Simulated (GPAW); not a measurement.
The system is HfC.

```xyz
2
Lattice="0.0000 2.3250 2.3250 2.3250 0.0000 2.3250 2.3250 2.3250 0.0000" Properties=species:S:1:pos:R:3 pbc="T T T"
Hf    2.3250    2.3250    2.3250
C     0.0000    0.0000    0.0000
```

- Program: GPAW 26.7.0
- Task: relaxation of cell and atoms
- Functional: PBEsol
- Potentials or basis: PAW data sets generated in the run's folder for this functional
- Cutoff: 800 eV
- Basis: pw
- k mesh: 10 × 10 × 10
- Occupations: fermi-dirac, width 0.05 eV
- Spin: no spin polarisation

At the start: pressure -5.3 GPa; volume 12.57 Å³/atom.

Where does the relaxation end?

Over 3 steps the energy falls by 4.3 meV/atom and the volume is 12.29 Å³/atom (-2.2 %); space group Fm-3m (No. 225, to 0.05 Å).

The path:
```csv
step,energy change (eV),largest force (eV/Å),pressure (GPa),volume (Å³)
1,0.0000,0.0000,-5.31,25.14
2,-0.0057,0.0000,-3.20,24.91
3,-0.0085,0.0000,0.07,24.59
```

Final structure:
```
CELL_PARAMETERS angstrom
0.00000 2.30789 2.30789
2.30789 0.00000 2.30789
2.30789 2.30789 0.00000
ATOMIC_POSITIONS crystal
Hf 0.50000 0.50000 0.50000
C 0.00000 0.00000 0.00000
```

Caveat: the real-space grid changes only in steps as the cell moves.

Cost: the PBEsol cell relaxation behind this (2 atoms in its input) took 36 s (wall time) on one thread of Intel Xeon 6975P-C (Granite Rapids). The host was shared, so the time is rough.
